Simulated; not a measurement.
# RhPb: compression at zero temperature

An exercise on one series of results from a longer session: the logs are not shown, and one member is left open.

Computed with an electronic-structure code (DFT PBEsol, scalar-relativistic, plane waves, PAW, unless a step's input says otherwise).

1 further run of the same task is left out (set aside as unsound or not needed).

## The structure to begin with

It takes space group P6/mmm (No. 191, hexagonal). The conventional cell has a = 5.663 Å, b = 5.663 Å, c = 4.443 Å, α = 90.00°, β = 90.00°, γ = 120.00°. Rh (site symmetry mmm) has 6 Pb at 2.76 to 2.83 Å and 4 Rh at 2.83 Å in its first shell of neighbours. Pb (site symmetry -6m2) is surrounded by 6 Rh at 2.76 Å. Around Pb (site symmetry 6/mmm) lie 6 Rh at 2.83 Å.

Structure file:

```
CELL_PARAMETERS angstrom
5.66276 0.00000 0.00000
-2.83138 4.90409 0.00000
0.00000 0.00000 4.44270
ATOMIC_POSITIONS crystal
Rh 0.50000 0.00000 0.00000
Rh 0.50000 0.50000 0.00000
Rh 0.00000 0.50000 0.00000
Pb 0.33333 0.66667 0.50000
Pb 0.66667 0.33333 0.50000
Pb 0.00000 0.00000 0.00000
```

It is the result of an earlier relaxation at this level (volume 20.56 Å³/atom; gap on the mesh: none (metal)).

The first run:

input.yaml reads:

```yaml
crystal:
  lattice:
    - [5.6991478757, 0.0, 0.0]
    - [-2.8495739378, 4.9356068403, 0.0]
    - [0.0, 0.0, 4.4712481678]
  atoms:
    - { symbol: Rh, position: [0.5, 0.0, 0.0] }
    - { symbol: Rh, position: [0.5, 0.5, 0.0] }
    - { symbol: Rh, position: [0.0, 0.5, 0.0] }
    - { symbol: Pb, position: [0.3333333333, 0.6666666667, 0.5] }
    - { symbol: Pb, position: [0.6666666667, 0.3333333333, 0.5] }
    - { symbol: Pb, position: [0.0, 0.0, 0.0] }
basis:
  ecutwfc: 420
kpoints:
  mp_grid: { grid: [6, 6, 8] }
hamiltonian:
  xc: pbesol
scf:
  occupations: { method: gaussian, width: 0.1 }
output:
  forces: true
  stress: true
  eigenvalues: true
relax:
  adjacent_minimum: "off"
  f_tol: 0.008
  max_steps: 50
  cell: { stress_tol: 0.08, p_target: -2.0 }
```

On the command line:

```sh
dft run input.yaml --threads 1 --pin off --max-ram 2560MiB --backend cpu --events-out ev --progress --plain --runs-dir out
```

Among the steps run: -2 GPa; Relaxing at 2 GPa; 5 GPa; Target pressure 10 GPa; Relaxing at 20 GPa; Relaxing at 40 GPa.

One of the session's tables, all rows but one given; the rest of the session is left out.

Lengths are those of the vectors of the cell that was run:

| P (GPa) | V (Å³/atom) | a (Å) | b (Å) | c (Å) | ΔH (eV/atom) |
| --- | --- | --- | --- | --- | --- |
| -2 | 20.90 | 5.693 | 5.693 | 4.467 | -0.259 |
| 0 | 20.56 | 5.663 | 5.663 | 4.443 | 0.000 |
| 2 | 20.26 | 5.635 | 5.635 | 4.420 | 0.255 |
| 5 | 19.85 | 5.598 | 5.598 | 4.389 | 0.630 |
| 10 | ? | ? | ? | ? | ? |
| 20 | 18.34 | 5.454 | 5.454 | 4.271 | 2.412 |
| 40 | 17.03 | 5.321 | 5.321 | 4.166 | 4.614 |

Q: Estimate the row for P (GPa) = 10 from the others.

Worked estimate for «V (Å³/atom)». A straight line through the neighbours (5, 19.85) and (20, 18.34) gives 19.85 + (18.34 − 19.85) × (10 − 5) / (20 − 5) = 19.35; a parabola fitted to 4 rows on both sides gives 19.31.

**Answer.** V (Å³/atom): 19.27; a (Å): 5.543; b (Å): 5.543; c (Å): 4.344; ΔH (eV/atom): 1.240. In «V (Å³/atom)» the line misses by +0.08 and the parabola by +0.04.

ΔH is E + PV over the energy at zero pressure; a, b and c are the vectors of the computed cell. 

To keep in mind: Other structures may take over in this range; these runs cannot find them.

Timing: 6 of the runs behind this (inputs of 6 atoms) needed 50 s to 2.3 min of wall time each (median 53 s), on one thread of Arm Neoverse V2. The hosts were shared, so the times are rough. The program was a development build.
